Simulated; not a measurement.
Stress against strain in InSe

```yaml
crystal:
  lattice:
    - [5.86790, -2.05500, 0.00000]
    - [5.86790, 2.05500, 0.00000]
    - [-1.59942, 0.00000, 4.32366]
  atoms:
    - { symbol: In, position: [0.88400, 0.88400, 0.00500] }
    - { symbol: In, position: [0.11600, 0.11600, 0.99500] }
    - { symbol: Se, position: [0.66000, 0.66000, 0.64200] }
    - { symbol: Se, position: [0.34000, 0.34000, 0.35800] }
```

Atom numbers follow the list: In1, In2, Se3, Se4.

The conventional cell has a = 11.736 Å, b = 4.110 Å, c = 4.610 Å, α = 90.00°, β = 110.30°, γ = 90.00°. In (atom 1) is surrounded by 3 Se at 2.58 to 2.78 Å and 1 In at 2.74 Å. Se (atom 3) is surrounded by 3 In at 2.58 to 2.78 Å.

The geometry is COD entry 1540841, unchecked; take it as a test cell.

No spin–orbit coupling, which matters for the heavy atoms here.

All numbers below come from DFT, PBE, all-electron LAPW, scalar-relativistic.

Numerical set-up: a Γ-centred 7×7×6 k mesh, Fermi–Dirac smearing of 0.02 eV, basis error target 0.5 meV/atom, no spin polarisation.

The strain is applied along the Cartesian axes of the cell as listed (the other components stay zero). Fractional coordinates are held (clamped ions).

σ is the change of stress from the unstrained cell, whose pressure is 2.94 GPa (positive in compression); in σ tension is positive, so slopes are stress–strain coefficients at that pressure.

Only quantities that a quadratic follows smoothly over the whole series are listed; rougher ones are left out.

| εzz | σzz (GPa) | σxx (GPa) |
| --- | --- | --- |
| -0.0300 | -2.43 | -1.77 |
| -0.0200 | -1.58 | -1.15 |
| 0.0000 | 0.00 | 0.00 |
| 0.0100 | 0.74 | 0.53 |
| 0.0200 | 1.46 | 1.03 |
| 0.0300 | 2.14 | 1.51 |

(1) Fit the series and read off the stiffness at zero strain.

(2) One run, at εzz = -0.0100, is withheld. Predict its row.

Results:

(1) Least-squares fits y = p0 + p1 x + p2 x² to the rows give σzz (GPa): p1 = 76.1, p2 = -160; σxx (GPa): p1 = 54.6, p2 = -140. So C33 = 76 GPa and C13 = 55 GPa, for these axes.

(2) The fits give -0.78, -0.56; the run gave -0.78, -0.56.

Cost: 7 timed runs behind this (inputs of 4 atoms) took 76 s to 2.3 min of wall time each (median 1.7 min), on one thread of Arm Neoverse V2 or Intel Xeon 6975P-C (Granite Rapids). Launch command: `dft run input.yaml --threads 1 --pin off --max-ram 4096MiB --backend cpu --events-out ev --progress --plain --runs-dir out`. The hosts were shared, and the program was a development build.
